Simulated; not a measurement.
# TaSi2: structure and electronic properties

Aim: for TaSi2, relax cell and atoms and compute bands, density of states and charges.

The COD entry's cell or inner coordinates are ideal or old and differ from later refinements, so a difference from it is no clean test against experiment.

Method: DFT r2SCAN, scalar-relativistic, plane waves, PAW.

**Measured values to compare with.**

A printed reference work, monograph reports, for a bulk crystal of TaSi2: lattice constant a 4.7835 Å; lattice constant c 6.5698 Å.

The runs below are set against these values where they give the same quantity.

### Step 1. Starting point

The structure is hexagonal, space group P6_222 (No. 180). The conventional cell has a = 4.780 Å, b = 4.780 Å, c = 6.564 Å, α = 90.00°, β = 90.00°, γ = 120.00°. Around Ta (site symmetry 222) lie 10 Si at 2.59 to 2.76 Å. Si (site symmetry 2) has 5 Si at 2.59 to 2.76 Å and 5 Ta at 2.59 to 2.76 Å as nearest neighbours.

Structure file:

```xyz
9
Lattice="4.7800 0.0000 0.0000 -2.3900 4.1396 0.0000 0.0000 0.0000 6.5640" Properties=species:S:1:pos:R:3 pbc="T T T"
Ta    2.3900    0.0000    3.2820
Ta    1.1950    2.0698    5.4700
Ta   -1.1950    2.0698    1.0940
Si    0.0000    1.3797    3.2820
Si    3.5851    0.6899    5.4700
Si    1.1951    3.4497    1.0940
Si    2.3900    2.7599    3.2820
Si   -1.1951    3.4497    5.4700
Si    1.1949    0.6899    1.0940
```

Source of the structure: the Crystallography Open Database.

### Step 2. Probe: one point at the start

input.yaml

```yaml
crystal:
  lattice:
    - [4.78, 0.0, 0.0]
    - [-2.39, 4.1396014301, 0.0]
    - [0.0, 0.0, 6.564]
  atoms:
    - { symbol: Ta, position: [0.5, 0.0, 0.5] }
    - { symbol: Ta, position: [0.5, 0.5, 0.8333333333] }
    - { symbol: Ta, position: [0.0, 0.5, 0.1666666667] }
    - { symbol: Si, position: [0.16665, 0.3333, 0.5] }
    - { symbol: Si, position: [0.83335, 0.16665, 0.8333333333] }
    - { symbol: Si, position: [0.6667, 0.83335, 0.1666666667] }
    - { symbol: Si, position: [0.83335, 0.6667, 0.5] }
    - { symbol: Si, position: [0.16665, 0.83335, 0.8333333333] }
    - { symbol: Si, position: [0.3333, 0.16665, 0.1666666667] }
basis:
  ecutwfc: 500
kpoints:
  mp_grid: { grid: [6, 6, 4] }
hamiltonian:
  xc: r2scan
scf:
  occupations: { method: gaussian, width: 0.1 }
output:
  forces: true
  stress: true
  eigenvalues: true
```

The run is started by

```console
> dft run input.yaml --threads 2 --pin off --max-ram 5120MiB --backend cpu --events-out ev --progress --plain --runs-dir out
```

The program printed, cut to the lines that bear on the results:

```text
[...]
SCF converged after 7 iterations
Free energy (F): -33671.328063 eV
[...]
E sigma→0 (E₀):  -33671.317806 eV
Entropy (-TS):   -0.020514 eV (-2.279 meV/atom)
Fermi energy:    15.235839 eV
[...]
--- Forces (eV/Å), atoms counted from 1 ---
  atom   1  Ta    -0.00000000     0.00000000     0.00000000
  atom   2  Ta    -0.00000000     0.00000000    -0.00000000
  atom   3  Ta     0.00000000    -0.00000000     0.00000000
  atom   4  Si     0.00000000    -0.81501645    -0.00000000
  atom   5  Si     0.70582495    -0.40750822     0.00000000
  atom   6  Si     0.70582495     0.40750822    -0.00000000
  atom   7  Si    -0.00000000     0.81501645     0.00000000
  atom   8  Si    -0.70582495     0.40750822    -0.00000000
[...]
--- Stress (GPa, compression-positive) ---
       -0.699824      -0.000000       0.000000
       -0.000000      -0.699824       0.000000
        0.000000       0.000000       1.858296
  P = ⅓ Tr σ = 0.1529 GPa (1.529 kbar)
--- Band table (eV; the first three rows and the last of 21) ---
[...]
```

Run time: 19 s. Hardware: 2 threads of Intel Xeon at 2.50GHz (Skylake/Cascade Lake), shared host; peak memory 0.65 GiB.

The probe gives pressure 0.2 GPa, largest force 0.82 eV/Å, gap on this mesh none (metal). Stress or forces are large, so a loose relaxation on a coarse mesh comes first.

### Step 3. Rough relaxation on the coarse mesh

input.yaml: that of step 2 with these lines changed.

```diff
@@ -27 +27,6 @@
   eigenvalues: true
+relax:
+  adjacent_minimum: "off"
+  f_tol: 0.05
+  max_steps: 80
+  cell: { stress_tol: 0.5 }
```

The run is started by

```console
> dft run input.yaml --threads 2 --pin off --max-ram 5120MiB --backend cpu --events-out ev --progress --plain --runs-dir out
```

The program printed:

```text
Warning: RAYON_NUM_THREADS=2 ignored (pool sized by the plan → 2); use --threads N
Engine: dft, x86_64-unknown-linux-gnu
Pseudopotentials: kind: paw
Pseudopotential: Ta, paw, valence charge 13, recommended cutoff 500 eV (meta_gga), Ta.paw
Pseudopotential: Si, paw, valence charge 4, recommended cutoff 500 eV (meta_gga), Si.paw
Functional definition: r2SCAN
  parameter k0 = 0.174
  parameter k1 = 0.065
  parameter a1 = 4.9479
  exchange = r2scan_x(k0 = k0, k1 = k1, a1 = a1)
  correlation = r2scan_c
Crystal: 9 atoms, lattice volume = 129.884 Å³
Basis set: ecut = 500 eV, 3269 PW (Γ), exchange–correlation on 144×144×192 points (64 copies of the dense FFT grid, shifted against one another)
Bands: 41, of which v1, the nominal top of the filled ones, is band 32 counted from 1 (31 counted from 0)
Symmetry: 12 space group operations
Space group: P6222 (ITA 180), of the structure as read, at distance tolerance 5.1e-5 Å
k-points: 21 of 144 (time reversal used)
Non-local potential: Ta, projectors of the file, l = 0: 3, l = 1: 2, l = 2: 2, l = 3: 1
Non-local potential: Si, projectors of the file, l = 0: 2, l = 1: 2, l = 2: 2
PAW form: soft (Blöchl's): semilocal exchange-correlation on the pseudo side does not see the compensation charge
PAW frozen core: Ta, regenerated for the run's functional (the file was generated under x = pbe(κ = 0.804, μ = 0.2195149727645171), c = pbe(β = 0.06672455060314922))
PAW frozen core: Si, regenerated for the run's functional (the file was generated under x = pbe(κ = 0.804, μ = 0.2195149727645171), c = pbe(β = 0.06672455060314922))
PAW one-centre angular grid: Ta, 590 points (default); XC on 160 Gauss nodes
PAW one-centre angular grid: Si, 302 points (default); XC on 160 Gauss nodes
Initial density: superposition of atomic densities (neutral atoms: chi_scale 0, normalization atom), corrected by the library's trained network
Initial wavefunctions: pseudopotential atomic-orbital guess
Functional: x = r2scan, c = r2scan; τ floored in thin density (d = 2e-4 eV/Å³)
SCF iter   1: F=—  HF=-33671.169186 eV  |F-HF|=—  |Δ(HF+E_count)|=         —  Δρ=8.07e-3  dr2=1.15e-1  dr2_τ=1.15e-1  ethr=1.77e-3  ⟨swp⟩=7.3  Hψ=4102  notcnv=0  defer=1
preconditioner: auto → Kerker (q_TF=auto, 2.418 Å⁻¹)  [metal: Δε(μ)=0.094 eV  Ē_g=7.802 eV  σ=0.100 eV  W_gap=0.47  n_scr=22 (ndim 8)  ℏωp=20.3 eV  f_vac=0.000  D(μ)=4.03/eV (n_scr^D=22)]
SCF iter   2: F=—  HF=-33671.322122 eV  |F-HF|=—  |Δ(HF+E_count)|=   1.53e-1  Δρ=4.30e-3  dr2=1.84e-2  dr2_τ=1.49e-3  ethr=1.82e-4  ⟨swp⟩=2.0  Hψ=1572  notcnv=0  defer=67
SCF iter   3: F=—  HF=-33671.327577 eV  |F-HF|=—  |Δ(HF+E_count)|=   5.46e-3  Δρ=1.65e-3  dr2=2.71e-3  dr2_τ=2.53e-4  ethr=2.92e-5  ⟨swp⟩=2.0  Hψ=1183  notcnv=0  defer=67
SCF iter   4: F=—  HF=-33671.328031 eV  |F-HF|=—  |Δ(HF+E_count)|=   4.54e-4  Δρ=1.90e-4  dr2=4.96e-5  dr2_τ=3.10e-6  ethr=4.30e-6  ⟨swp⟩=2.0  Hψ=1205  notcnv=0  defer=67
SCF iter   5: F=—  HF=-33671.328060 eV  |F-HF|=—  |Δ(HF+E_count)|=   2.92e-5  Δρ=3.77e-5  dr2=1.85e-6  dr2_τ=1.33e-7  ethr=7.88e-8  ⟨swp⟩=2.0  Hψ=1205  notcnv=0  defer=67
SCF iter   6: F=—  HF=-33671.328063 eV  |F-HF|=—  |Δ(HF+E_count)|=   2.70e-6  Δρ=1.13e-5  dr2=2.25e-7  dr2_τ=1.77e-8  ethr=2.94e-9  ⟨swp⟩=2.1  Hψ=1233  notcnv=0  defer=67
SCF iter   7: F=-33671.328063 eV  HF=-33671.328063 eV  |F-HF|=1.77e-9  |Δ(HF+E_count)|=   1.91e-7  Δρ=3.24e-6  dr2=1.58e-8  dr2_τ=8.81e-10  ethr=1.59e-10  ⟨swp⟩=11.5  Hψ=3973  notcnv=0
SCF 1 converged in 7 iterations: F = -33671.328063 eV  dr2 = 1.58e-8
relax step   1: F+E_penalty+E_count = -33671.32806334 eV  Δ(F+E_penalty+E_count) = +0.000e0 eV  max|allowed force component| = 8.150e-1 eV/Å  Δτ_max = 0.0000 Å  P = +0.153 GPa  Ω = 129.884 Å³  (7 SCF iters, dr2 threshold 1.00e-7 eV, accepted)
Crystal: 9 atoms, lattice volume = 129.703 Å³
Basis set: ecut = 500 eV, 3283 PW (Γ), exchange–correlation on 144×144×192 points (64 copies of the dense FFT grid, shifted against one another)
Initial density: handed on by an earlier stage of this run
Initial wavefunctions: those handed on with the density
iter 1 solved again at ethr=6.45e-5 eV; its pass at ethr=3.10e-3 eV (dr2=4.07e-2 eV) is discarded
SCF iter   1: F=—  HF=-33671.471575 eV  |F-HF|=—  |Δ(HF+E_count)|=         —  Δρ=4.63e-3  dr2=4.64e-2  dr2_τ=1.18e-2  ethr=6.45e-5  ⟨swp⟩=1.3  Hψ=4358  notcnv=0
preconditioner: auto → Resta (q_TF=auto, 2.419 Å⁻¹)  ε∞=7.7  [insulator: Δε(μ)=0.124 eV  Ē_g=7.860 eV  σ=0.100 eV  W_gap=0.58  n_scr=22 (ndim 8)  ℏωp=20.4 eV  f_vac=0.000  D(μ)=2.89/eV (n_scr^D=22)  ε∞_Penn≈7.7]
SCF iter   2: F=—  HF=-33671.485505 eV  |F-HF|=—  |Δ(HF+E_count)|=   1.39e-2  Δρ=2.80e-3  dr2=1.42e-2  dr2_τ=1.87e-4  ethr=6.45e-5  ⟨swp⟩=2.0  Hψ=1227  notcnv=0
SCF iter   3: F=—  HF=-33671.483531 eV  |F-HF|=—  |Δ(HF+E_count)|=   1.97e-3  Δρ=4.01e-4  dr2=1.51e-4  dr2_τ=8.36e-5  ethr=2.26e-5  ⟨swp⟩=2.0  Hψ=1240  notcnv=0
SCF iter   4: F=—  HF=-33671.483665 eV  |F-HF|=—  |Δ(HF+E_count)|=   1.35e-4  Δρ=1.60e-4  dr2=2.38e-5  dr2_τ=5.51e-7  ethr=2.39e-7  ⟨swp⟩=2.0  Hψ=1376  notcnv=0
SCF iter   5: F=—  HF=-33671.483680 eV  |F-HF|=—  |Δ(HF+E_count)|=   1.44e-5  Δρ=2.04e-5  dr2=1.13e-6  dr2_τ=2.06e-7  ethr=3.78e-8  ⟨swp⟩=2.0  Hψ=1286  notcnv=0
SCF iter   6: F=-33671.483680 eV  HF=-33671.483680 eV  |F-HF|=2.63e-8  |Δ(HF+E_count)|=   1.12e-7  Δρ=5.26e-6  dr2=3.56e-8  dr2_τ=2.59e-9  ethr=1.43e-9  ⟨swp⟩=8.0  Hψ=3684  notcnv=0
SCF 2 converged in 6 iterations: F = -33671.483680 eV  dr2 = 3.56e-8
relax step   2: F+E_penalty+E_count = -33671.48367976 eV  Δ(F+E_penalty+E_count) = -1.556e-1 eV  max|allowed force component| = 1.615e-1 eV/Å  Δτ_max = 0.0753 Å  P = -0.295 GPa  Ω = 129.703 Å³  energy of the carried Pulay correction = +3.083e-5 eV  (6 SCF iters, dr2 threshold 9.00e-7 eV, accepted)
Crystal: 9 atoms, lattice volume = 129.834 Å³
Basis set: ecut = 500 eV, 3281 PW (Γ), exchange–correlation on 144×144×192 points (64 copies of the dense FFT grid, shifted against one another)
iter 1 solved again at ethr=8.79e-6 eV; its pass at ethr=3.10e-3 eV (dr2=5.54e-3 eV) is discarded
SCF iter   1: F=—  HF=-33671.495705 eV  |F-HF|=—  |Δ(HF+E_count)|=         —  Δρ=1.90e-3  dr2=5.61e-3  dr2_τ=4.64e-3  ethr=8.79e-6  ⟨swp⟩=1.8  Hψ=4318  notcnv=0
preconditioner: auto → Resta (q_TF=auto, 2.419 Å⁻¹)  ε∞=7.7  [insulator: Δε(μ)=0.128 eV  Ē_g=7.850 eV  σ=0.100 eV  W_gap=0.60  n_scr=22 (ndim 8)  ℏωp=20.4 eV  f_vac=0.000  D(μ)=3.01/eV (n_scr^D=22)  ε∞_Penn≈7.7]
SCF iter   2: F=—  HF=-33671.497477 eV  |F-HF|=—  |Δ(HF+E_count)|=   1.77e-3  Δρ=8.98e-4  dr2=1.34e-3  dr2_τ=3.07e-5  ethr=8.79e-6  ⟨swp⟩=2.9  Hψ=1558  notcnv=0
SCF iter   3: F=—  HF=-33671.497146 eV  |F-HF|=—  |Δ(HF+E_count)|=   3.31e-4  Δρ=2.10e-4  dr2=6.21e-5  dr2_τ=6.07e-6  ethr=2.13e-6  ⟨swp⟩=2.1  Hψ=1206  notcnv=0
SCF iter   4: F=—  HF=-33671.497143 eV  |F-HF|=—  |Δ(HF+E_count)|=   2.13e-6  Δρ=6.51e-5  dr2=5.46e-6  dr2_τ=2.89e-7  ethr=9.85e-8  ⟨swp⟩=2.6  Hψ=1474  notcnv=0
SCF iter   5: F=-33671.497144 eV  HF=-33671.497144 eV  |F-HF|=1.03e-7  |Δ(HF+E_count)|=   9.03e-7  Δρ=2.01e-5  dr2=6.21e-7  dr2_τ=7.51e-8  ethr=1.43e-9  ⟨swp⟩=8.0  Hψ=3801  notcnv=0
SCF 3 converged in 5 iterations: F = -33671.497144 eV  dr2 = 6.21e-7
relax step   3: F+E_penalty+E_count = -33671.49714420 eV  Δ(F+E_penalty+E_count) = -1.346e-2 eV  max|allowed force component| = 7.255e-3 eV/Å  Δτ_max = 0.0090 Å  P = -0.211 GPa  Ω = 129.834 Å³  energy of the carried Pulay correction = +8.567e-6 eV  (5 SCF iters, dr2 threshold 9.00e-7 eV, accepted)
Crystal: 9 atoms, lattice volume = 129.618 Å³
iter 1 solved again at ethr=3.59e-7 eV; its pass at ethr=3.10e-3 eV (dr2=2.26e-4 eV) is discarded
SCF iter   1: F=—  HF=-33671.497740 eV  |F-HF|=—  |Δ(HF+E_count)|=         —  Δρ=4.25e-4  dr2=2.63e-4  dr2_τ=3.55e-4  ethr=3.59e-7  ⟨swp⟩=3.0  Hψ=4031  notcnv=0
preconditioner: auto → Resta (q_TF=auto, 2.419 Å⁻¹)  ε∞=7.7  [insulator: Δε(μ)=0.130 eV  Ē_g=7.858 eV  σ=0.100 eV  W_gap=0.60  n_scr=22 (ndim 8)  ℏωp=20.4 eV  f_vac=0.000  D(μ)=2.97/eV (n_scr^D=22)  ε∞_Penn≈7.7]
SCF iter   2: F=—  HF=-33671.497982 eV  |F-HF|=—  |Δ(HF+E_count)|=   2.43e-4  Δρ=1.79e-4  dr2=4.41e-5  dr2_τ=3.06e-6  ethr=3.59e-7  ⟨swp⟩=2.0  Hψ=1445  notcnv=0
SCF iter   3: F=—  HF=-33671.497975 eV  |F-HF|=—  |Δ(HF+E_count)|=   7.80e-6  Δρ=6.44e-5  dr2=6.02e-6  dr2_τ=7.49e-7  ethr=7.01e-8  ⟨swp⟩=2.4  Hψ=1288  notcnv=0
SCF iter   4: F=-33671.497974 eV  HF=-33671.497974 eV  |F-HF|=4.55e-8  |Δ(HF+E_count)|=   9.57e-7  Δρ=1.30e-5  dr2=2.62e-7  dr2_τ=8.67e-9  ethr=1.09e-9  ⟨swp⟩=5.0  Hψ=4368  notcnv=0
SCF 4 converged in 4 iterations: F = -33671.497974 eV  dr2 = 2.62e-7
relax step   4: F+E_penalty+E_count = -33671.49797358 eV  Δ(F+E_penalty+E_count) = -8.294e-4 eV  max|allowed force component| = 5.574e-3 eV/Å  Δτ_max = 0.0005 Å  P = +0.035 GPa  Ω = 129.618 Å³  energy of the carried Pulay correction = +4.527e-5 eV  (4 SCF iters, dr2 threshold 6.87e-7 eV, accepted)
Initial wavefunctions: pseudopotential atomic-orbital guess (no wavefunctions were taken with the density)
iter 1 solved again at ethr=4.07e-7 eV; its pass at ethr=3.10e-3 eV (dr2=2.57e-4 eV) is discarded
SCF iter   1: F=—  HF=-33671.497927 eV  |F-HF|=—  |Δ(HF+E_count)|=         —  Δρ=1.39e-5  dr2=2.82e-7  dr2_τ=1.43e-8  ethr=4.07e-7  ⟨swp⟩=3.1  Hψ=6089  notcnv=0
eigensolver tolerance schedule: the retry pair's looser diagonalisation over-reported the residual by 909.42 of it (diagonalisation noise at 0.14 of the residual, at the tolerance the schedule requests for it); recorded, not acted on — ethr = c·dr2/N_el stays at c = 1.0e-1
preconditioner: auto → Resta (q_TF=auto, 2.419 Å⁻¹)  ε∞=7.7  [insulator: Δε(μ)=0.129 eV  Ē_g=7.859 eV  σ=0.100 eV  W_gap=0.60  n_scr=22 (ndim 8)  ℏωp=20.4 eV  f_vac=0.000  D(μ)=2.96/eV (n_scr^D=22)  ε∞_Penn≈7.7]
SCF iter   2: F=—  HF=-33671.497930 eV  |F-HF|=—  |Δ(HF+E_count)|=   3.29e-6  Δρ=8.31e-6  dr2=8.34e-8  dr2_τ=5.41e-9  ethr=4.47e-10  ⟨swp⟩=2.7  Hψ=1591  notcnv=0
SCF iter   3: F=-33671.497930 eV  HF=-33671.497930 eV  |F-HF|=9.68e-10  |Δ(HF+E_count)|=   1.86e-8  Δρ=2.08e-6  dr2=7.49e-9  dr2_τ=1.70e-9  ethr=1.43e-11  ⟨swp⟩=7.4  Hψ=4074  notcnv=0
SCF 5 converged in 3 iterations: F = -33671.497930 eV  dr2 = 7.49e-9
relax step   5: F+E_penalty+E_count = -33671.49793007 eV  Δ(F+E_penalty+E_count) = +4.351e-5 eV  max|allowed force component| = 5.541e-3 eV/Å  Δτ_max = 0.0000 Å  P = +0.035 GPa  Ω = 129.618 Å³  stress off target by 4.94e-2 GPa  SCF on the basis re-selected at this cell (its energy is not comparable with the rows above)  (3 SCF iters)
basis re-selected at this cell: Δ(F+E_penalty+E_count) = +4.351e-5 eV, ΔP = +0.001 GPa vs the last step (what re-selecting the basis moved, of the pressure what is left beyond the Pulay correction that the steps carried, after the strain that the cell walked since its last selection, with what the two solves' SCF thresholds leave and, on support functions, any second-order correction that the steps lacked; it is no measure of the basis error at this ecutwfc). This SCF's stress stands 4.94e-2 GPa from its target on what of the cell is left free (relax.cell.stress_tol is 5.00e-1 GPa) and its largest allowed force component is 5.54e-3 eV/Å (relax.f_tol is 5.00e-2 eV/Å): within both
SCF converged after 3 iterations
Free energy (F): -33671.497930 eV
Harris-Foulkes:  -33671.497930 eV  (|F-HF|=9.68e-10)
Internal energy: -33671.483127 eV  (E = F + TS)
E sigma→0 (E₀):  -33671.490528 eV
Entropy (-TS):   -0.014803 eV (-1.645 meV/atom)
Fermi energy:    15.260866 eV
--- Per-component energies (eV) ---
  E_band       = -296.525606
  E_kinetic    = 1366.407848
  E_local      = -2325.727960  (includes V_loc(G=0)·N_el)
  E_nonlocal   = 190.629897
  E_hartree    = 894.044345
  E_xc         = -934.119288
  E_vxc        = -983.286584  (∫ρ·V_xc dr)
  E_paw        = -28387.245543  (= ΣΔE_a)
  E_vpaw       = -379.234211  (= ΣTr[D̂ρ^β])
  E_aug_tail   = 0.000266  (compensation charges beyond the density's cutoff)
  E_vtau       = 46.599370  (kinetic-family band-sum trace: ∫τ·v_τ [+ j·A + Jᵃ·Aᵃ] dr)
  E_ewald      = -4472.745255
  E_core_change = -2.727439  (= ΣΔE_core)
  E_smearing   = -0.014803  (= −TS)
  E_closure    = -0.000000  (closes the sum)
  Σ components = -33671.497930   (vs F -33671.497930, Δ=0.00e0)
--- Forces (eV/Å), atoms counted from 1 ---
  atom   1  Ta     0.00000000     0.00000000     0.00000000
  atom   2  Ta    -0.00000000    -0.00000000    -0.00000000
  atom   3  Ta     0.00000000     0.00000000     0.00000000
  atom   4  Si    -0.00000000    -0.00554062     0.00000000
  atom   5  Si     0.00479832    -0.00277031    -0.00000000
  atom   6  Si     0.00479832     0.00277031     0.00000000
  atom   7  Si     0.00000000     0.00554062    -0.00000000
  atom   8  Si    -0.00479832     0.00277031     0.00000000
  atom   9  Si    -0.00479832    -0.00277031    -0.00000000
  max |Σ_I F_I| component: 6.94e-17 eV/Å
--- Stress (GPa, compression-positive) ---
        0.049413      -0.000000      -0.000000
        0.000000       0.049413      -0.000000
       -0.000000      -0.000000       0.007585
  P = ⅓ Tr σ = 0.0355 GPa (0.355 kbar)
--- Band table (eV; the first three rows and the last of 21) ---
  k-point 0: bands = ["-54.2410", "-54.2234", "-54.2234", "-20.2947", "-20.2947", "-20.2939", "-20.2276", "-20.2276", "-20.1216", "-20.1185", "-20.1105", "-20.1105", "1.0858", "4.6071", "4.6071", "8.2784", "9.0461", "9.0461", "9.0598", "9.0598", "10.2621", "11.1489", "11.1489", "11.5177", "12.4800", "12.4800", "12.5882", "12.6056", "12.6056", "12.9096", "12.9096", "13.5620", "16.1090", "18.4953", "18.4953", "19.0271", "19.0501", "19.1364", "19.4277", "19.4277", "19.5700"]
  k-point 1: bands = ["-54.2394", "-54.2293", "-54.2192", "-20.3329", "-20.2828", "-20.2396", "-20.2345", "-20.2305", "-20.1356", "-20.1341", "-20.1260", "-20.0837", "1.3437", "3.2298", "5.9898", "8.4941", "8.6699", "8.9913", "9.4684", "9.5546", "9.9733", "10.1823", "10.5285", "10.9105", "12.3031", "12.5693", "12.7782", "12.8287", "12.9164", "13.0403", "13.4543", "14.2663", "16.8329", "17.7596", "18.2652", "18.8085", "18.9729", "19.0486", "19.3318", "19.4524", "19.5811"]
  k-point 2: bands = ["-54.2351", "-54.2351", "-54.2177", "-20.3464", "-20.2552", "-20.2552", "-20.2378", "-20.1810", "-20.1810", "-20.1352", "-20.1352", "-20.0730", "2.0883", "2.0883", "6.8686", "8.5256", "8.5507", "9.0144", "9.0144", "9.9540", "9.9540", "10.0767", "10.0767", "10.6957", "12.2666", "12.4036", "12.4036", "12.8878", "12.9858", "13.2614", "13.2614", "16.4966", "16.4966", "18.0960", "18.0960", "18.9644", "18.9644", "18.9910", "19.0809", "19.0930", "19.3992"]
  k-point 20: bands = ["-54.2350", "-54.2264", "-54.2264", "-20.3402", "-20.3151", "-20.3151", "-20.2027", "-20.2027", "-20.1506", "-20.1092", "-20.1092", "-20.0862", "4.1740", "4.1740", "4.8213", "5.7126", "5.7126", "6.8589", "9.6241", "10.1503", "10.1503", "10.5193", "12.2590", "12.2590", "12.4860", "12.4860", "12.5437", "12.7094", "14.4684", "14.4684", "15.1136", "15.1136", "16.3028", "16.9755", "16.9755", "17.7465", "18.3034", "18.3034", "18.9448", "19.0520", "19.1302"]
--- Relaxed structure (4 steps of the walk, 4 accepted, 1 SCFs on fresh bases) ---
  F+E_penalty+E_count = -33671.49793007 eV   max|allowed force component| = 5.541e-3 eV/Å   (the final SCF, on the basis selected at the relaxed cell)
  cell:  # Å, volume = 129.6184 Å³
    - [4.774478067080611, -1.9390043054798674e-33, -2.3025676127573425e-33]
    - [-2.3872390335403053, 4.134819295903432, -6.811566147773456e-20]
    - [-2.0802210154867102e-33, -1.080082731369662e-19, 6.565745726211771]
  atoms:
    - { symbol: Ta, position: [0.5, -1.9061213043770455e-19, 0.5] }
    - { symbol: Ta, position: [0.5, 0.5000000000000001, 0.8333333333333334] }
    - { symbol: Ta, position: [5.55133280348335e-17, 0.5000000000000001, 0.16666666666666669] }
    - { symbol: Si, position: [0.1587079142717241, 0.3174158285434482, 0.5] }
    - { symbol: Si, position: [0.8412920857282757, 0.1587079142717241, 0.8333333333333334] }
    - { symbol: Si, position: [0.6825841714565518, 0.8412920857282761, 0.16666666666666669] }
    - { symbol: Si, position: [0.841292085728276, 0.6825841714565519, 0.5] }
    - { symbol: Si, position: [0.1587079142717242, 0.8412920857282761, 0.8333333333333334] }
    - { symbol: Si, position: [0.3174158285434482, 0.1587079142717241, 0.16666666666666669] }
```

Wall time 95 s (2 threads of Intel Xeon at 2.50GHz (Skylake/Cascade Lake), shared host); peak memory 0.67 GiB.

Relaxation path:

| step | energy from step 1 (eV/cell) | largest force component (eV/Å) | pressure (GPa) | volume (Å³) |
| --- | --- | --- | --- | --- |
| 1 | 0.0000 | 0.8150 | 0.15 | 129.88 |
| 2 | -0.1556 | 0.1615 | -0.30 | 129.70 |
| 3 | -0.1691 | 0.0073 | -0.21 | 129.83 |
| 4 | -0.1699 | 0.0056 | 0.03 | 129.62 |
| 5 | -0.1699 | 0.0055 | 0.04 | 129.62 |

Step 1 is the start. Step 5 repeats the geometry before it on a plane-wave basis chosen anew for that cell, so its energy need not be comparable with the rows above.

|  | before | after | change |
| --- | --- | --- | --- |
| a (Å) | 4.780 | 4.774 | -0.1 % |
| b (Å) | 4.780 | 4.774 | -0.1 % |
| c (Å) | 6.564 | 6.566 | 0.0 % |
| volume (Å³/atom) | 14.43 | 14.40 | -0.2 % |
| shortest distance (Å) | 2.587 | 2.552 | -1.3 % |
| space group (0.01 Å) | P6_222 | P6_222 | same |

Forces and stress were held to the start's 12 operations: a distortion of lower symmetry was not tested.

[end of part 1 of 2]
